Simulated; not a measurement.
# MnGa: response to biaxial strain in the a-b plane

An exercise on one series of results from a longer session: the logs are not shown, and one member is left open.

Program: an electronic-structure code. Level of theory: DFT PBEsol, scalar-relativistic, plane waves, PAW. These are calculated values, not measurements.

## The starting structure

It takes space group P4/mmm (No. 123, tetragonal). Conventional cell: a = 2.684 Å, b = 2.684 Å, c = 3.748 Å, α = 90.00°, β = 90.00°, γ = 90.00°. Around Mn (site symmetry 4/mmm) lie 8 Ga at 2.67 Å and 4 Mn at 2.68 Å. Around Ga (site symmetry 4/mmm) lie 8 Mn at 2.67 Å and 4 Ga at 2.68 Å.

As a file:

```cif
data_structure
_symmetry_space_group_name_H-M 'P4/mmm'
_symmetry_Int_Tables_number 123
_cell_length_a 2.6838
_cell_length_b 2.6838
_cell_length_c 3.7481
_cell_angle_alpha 90.000
_cell_angle_beta 90.000
_cell_angle_gamma 90.000
_cell_volume 27.00
loop_
_atom_site_label
_atom_site_type_symbol
_atom_site_symmetry_multiplicity
_atom_site_Wyckoff_symbol
_atom_site_fract_x
_atom_site_fract_y
_atom_site_fract_z
_atom_site_occupancy
Mn1 Mn 1 d 0.50000 0.50000 0.50000 1
Ga1 Ga 1 a 0.00000 0.00000 0.00000 1
```

The structure comes from the Materials Project (structure only).

Set-up of the first run:

(A quick probe on a coarse mesh, which set the mesh and smearing, is not shown.)

Contents of input.yaml:

```yaml
crystal:
  lattice:
    - [2.68382886, 0.0, 0.0]
    - [0.0, 2.68382886, 0.0]
    - [0.0, 0.0, 3.74805996]
  atoms:
    - { symbol: Mn, position: [0.5, 0.5, 0.5], spin: 2.81 }
    - { symbol: Ga, position: [0.0, 0.0, 0.0] }
basis:
  ecutwfc: 420
kpoints:
  mp_grid: { grid: [16, 16, 12] }
hamiltonian:
  xc: pbesol
scf:
  occupations: { method: gaussian, width: 0.1 }
output:
  forces: true
  stress: true
  eigenvalues: true
  populations: true
magnetization:
  spin_polarized: true
relax:
  adjacent_minimum: "off"
  f_tol: 0.005
  max_steps: 80
  cell: { stress_tol: 0.05 }
```

Steps of the session up to this table: The relaxation; Reference cell for the strains; The cell strained by -1.0 %; At +1.0 %; Strain -2.0 %; The cell strained by +2.0 %.

One table of the session follows, with a row left open; its other results are not shown here.

Lengths are those of the vectors of the cell that was run; stresses in GPa:

| strain (%) | ΔE (meV/atom) | a (Å) | b (Å) | c (Å) | moment (μB/cell) |
| --- | --- | --- | --- | --- | --- |
| -2.0 | 7.8 | 2.619 | 2.619 | 3.658 | 2.43 |
| -1.0 | 1.9 | 2.645 | 2.645 | 3.619 | 2.43 |
| +0.0 | 0.0 | 2.672 | 2.672 | 3.576 | 2.42 |
| +1.0 | ? | ? | ? | ? | ? |
| +2.0 | 6.2 | 2.725 | 2.725 | 3.483 | 2.40 |

Estimate the missing values for strain (%) = +1.0.

Worked estimate for «ΔE (meV/atom)». A straight line through the neighbours (0.0, 0.0) and (2.0, 6.2) gives 0.0 + (6.2 − 0.0) × (1.0 − 0.0) / (2.0 − 0.0) = 3.1; a parabola fitted to 3 rows on both sides gives 1.4.

The run gave: ΔE (meV/atom): 1.6; a (Å): 2.699; b (Å): 2.699; c (Å): 3.530; moment (μB/cell): 2.41. In «ΔE (meV/atom)» the line misses by +1.5 and the parabola by -0.2.

ΔE is over the unstrained cell. Stress in GPa, positive in compression, on the Cartesian axes of the input. 

Wall time of the runs with 2 atoms in the input: PBEsol single point (2 runs), 3.9 to 25 s each; PBEsol cell relaxation (5 runs), 80 s to 2.1 min each. They ran on one thread (processor not recorded). Each time covers all that its run computed. The program was a development build.
